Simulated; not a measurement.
AlN with Ti replacing Al: field gradients at two levels of theory

Cell: a supercell of AlN (wurtzite type, P6_3mc) built from an entry of the Crystallography Open Database (COD), with the ions relaxed around the defect (PBE).

Space group P3m1 (No. 156); a = 6.2260, c = 9.9620 Å, γ = 120.00°.

| site | Wyckoff | site symmetry | x | y | z |
| --- | --- | --- | --- | --- | --- |
| Ti | 1a | 3m. | 0.0000 | 0.0000 | 0.9960 |
| Al2 | 1a | 3m. | 0.0000 | 0.0000 | 0.5003 |
| Al3 | 3d | .m. | 0.9964 | 0.4982 | 0.0016 |
| Al4 | 3d | .m. | 0.9990 | 0.4995 | 0.4994 |
| Al9 | 3d | .m. | 0.1686 | 0.8314 | 0.2520 |
| Al10 | 3d | .m. | 0.1678 | 0.8322 | 0.7450 |
| Al15 | 1c | 3m. | 0.6667 | 0.3333 | 0.2514 |
| Al16 | 1c | 3m. | 0.6667 | 0.3333 | 0.7485 |
| N17 | 1a | 3m. | 0.0000 | 0.0000 | 0.1893 |
| N18 | 1a | 3m. | 0.0000 | 0.0000 | 0.6931 |
| N19 | 3d | .m. | 0.0000 | 0.5000 | 0.1907 |
| N20 | 3d | .m. | 0.9994 | 0.4997 | 0.6906 |
| N25 | 3d | .m. | 0.1664 | 0.8336 | 0.4414 |
| N26 | 3d | .m. | 0.1695 | 0.8305 | 0.9393 |
| N31 | 1c | 3m. | 0.6667 | 0.3333 | 0.4409 |
| N32 | 1c | 3m. | 0.6667 | 0.3333 | 0.9405 |

One atom of each set is listed.

First run. All values are calculated (DFT, PBE, plane waves and PAW, scalar-relativistic, 420 eV cutoff, Γ-centred 4×4×2 k-points, Fermi–Dirac smearing 0.01 eV, cell charge +1), not measured.

| site | V_zz (10²¹ V/m²) | η |
| --- | --- | --- |
| Ti | 1.66 | 0.00 |
| Al3 | 0.79 | 0.80 |
| Al4 | 0.62 | 0.30 |
| Al9 | 1.06 | 0.08 |
| Al10 | 2.06 | 0.13 |
| Al16 | 0.89 | 0.00 |
| N17 | -0.90 | 0.00 |
| N18 | 0.43 | 0.00 |
| N19 | -0.11 | 0.22 |
| N20 | 0.055 | 0.13 |
| N25 | 0.20 | 0.48 |
| N26 | -1.03 | 0.24 |
| N31 | 0.064 | 0.00 |
| N32 | -0.24 | 0.00 |

Second run. The same atoms and settings, except that the functional is r2SCAN and the cutoff is 500 eV.

(1) Given the first result, estimate the second.

Results:

(1) 

```
site   V_zz     η  change of V_zz
  Ti   1.68  0.00           +0.02
 Al3   0.76  0.83           -0.03
 Al4   0.63  0.30           +0.01
 Al9   1.03  0.09           -0.03
Al10   2.03  0.14           -0.03
Al16   0.90  0.00           +0.01
 N17  -0.79  0.00           +0.11
 N18   0.47  0.00           +0.04
 N19  -0.11  0.43            0.00
 N20  0.048  0.03           -0.01
 N25   0.19  0.53           -0.01
 N26  -0.91  0.30           +0.12
 N31  0.048  0.00           -0.02
 N32  -0.26  0.00           -0.02
```

The largest change of V_zz is on N26, from -1.03 to -0.91. In per cent, |V_zz| changes by +1 on Ti, -4 to 0 on Al, -13 to -11 on N (all sites that start above 0.5). Where |V_zz| stays above 0.1, η moves most on N19, from 0.22 to 0.43. The table leaves out 2 of the 16 sites, with |V_zz| up to 0.90; their tensors move by 0.01 at most along any direction. The statements above cover all sites.

The defect repeats with the cell of 32 atoms, so it feels its images: sites between two images don't show the values beside a lone defect, and zeros or small values of η there can come from the images' arrangement. Al and N carry a gradient in the pure host already, so the values there aren't the defect's effect alone. The relaxation keeps the site symmetry 3m of the start, so the impurity can move only along its axis; a start off the site could end lower. A uniform background compensates the cell's charge.
For the first run: The cell keeps the host's lattice, where the PBE pressure is 8 GPa (in a charged cell this depends on the convention for the mean potential).
For the second run: With these PAW files V_zz is typically within 2 to 3 % of all-electron values, but misses above 10 % occur on Al.

Of two timed runs behind this (inputs of 32 atoms), the shorter took 50 s of wall time and the longer 77 s, on one thread of Intel Xeon Platinum 8488C (Sapphire Rapids). Launch command: `dft run input.yaml --threads 1 --pin off --max-ram 3072MiB --backend cpu --events-out ev --progress --plain --runs-dir out`. The machines were shared, so the times are rough. The program was a development build.
